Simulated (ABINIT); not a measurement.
BeSe:

```
CELL_PARAMETERS angstrom
0.00000 2.53500 2.53500
2.53500 0.00000 2.53500
2.53500 2.53500 0.00000
ATOMIC_POSITIONS crystal
Se 0.75000 0.75000 0.75000
Be 0.00000 0.00000 0.00000
```

Base run:

| Property | Result |
| --- | --- |
| Program | ABINIT 10.8.3 (patched build) |
| Functional | LDA |
| Potentials or basis | JTH PAW PBE v2.0 |
| Cutoff | 626 eV |
| k mesh | 9 × 9 × 9 |
| Occupations | fermi-dirac, width 0.05 eV |
| Spin | no spin polarisation |

Its results: band gap on the k mesh 2.45 eV, indirect (least direct gap 4.50 eV); pressure 0.7 GPa.

Task: After a change of settings the same cell gave: band gap on the k mesh 2.71 eV, indirect (least direct gap 4.84 eV); pressure 7.4 GPa. Which change was it?
A. functional from LDA to PBEsol
B. functional from LDA to AM05
C. functional from LDA to RPBE
D. functional from LDA to PW91

Result: C.

RPBE binds less tightly than LDA, so the same cell stands under more pressure.

Caveats: the PAW data sets were made with another functional, which shifts forces and pressure a little; an odd mesh through Γ misses points on the zone boundary, where band edges often lie.

Runs at the PBE level aren't shown here.

Time and hardware: 7 timed runs behind this (inputs of 2 atoms) needed 11 to 17 s of wall time each (median 13 s), on one thread of Arm Neoverse V1. Among them: LDA single point, 11 s; RPBE single point, 13 s; AM05 single point, 16 s; PBEsol single point, 17 s. The times give a sense of scale, and aren't a controlled comparison. The hosts were shared with other jobs.
